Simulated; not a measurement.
# Ca₃PN, single run

input.yaml:

```yaml
crystal:
  lattice:
    - [4.694139, 0.0, 0.0]
    - [0.0, 4.694139, 0.0]
    - [0.0, 0.0, 4.694139]
  atoms:
    - { symbol: Ca, position: [0.0, 0.5, 0.5] }
    - { symbol: Ca, position: [0.5, 0.0, 0.5] }
    - { symbol: Ca, position: [0.5, 0.5, 0.0] }
    - { symbol: "N", position: [0.5, 0.5, 0.5] }
    - { symbol: P, position: [0.0, 0.0, 0.0] }
  symmetry: { tolerance: 0.0003 }
kpoints:
  mp_grid: { grid: [4, 4, 4], shift: [0, 0, 0] }
magnetization:
  spin_polarized: false
scf:
  occupations: { method: fermi_dirac }
  max_iter: 1
hamiltonian:
  pseudopotentials: { kind: paw }
  xc: pbe
basis:
  ecutwfc: 420
output:
  forces: true
  stress: true
  eigenvalues: true
```

The command:

```bash
dft run input.yaml --threads 1 --pin off --max-ram 2560MiB --backend cpu --events-out ev --progress --plain --runs-dir out
```

Origin of the cell: a database entry, scaled a little.

The smearing width isn't typed, so it takes its default of 0.1 eV.

Output (shortened):

```
SCF iter   1: F=—  HF=-6595.397845 eV  Δρ=9.75e-4  dr2=2.22e-3
Error: did not converge after 1 iterations: dr2 = 2.22e-3 (threshold 1.00e-7), under the density mixer `msr1`, which `scf.mixing.algorithm: auto` chose by the deck's other keys (type `scf.mixing.algorithm: msr1` to keep it); […]
```

What is wrong with this input?

It holds too few SCF iterations: `scf.max_iter` typed as 1. The calculation stopped without meeting its thresholds.

The run took 0.98 s on 1 thread of Arm Neoverse V1, with other jobs on the host, peak memory 0.28 GiB, from the program's own first density.
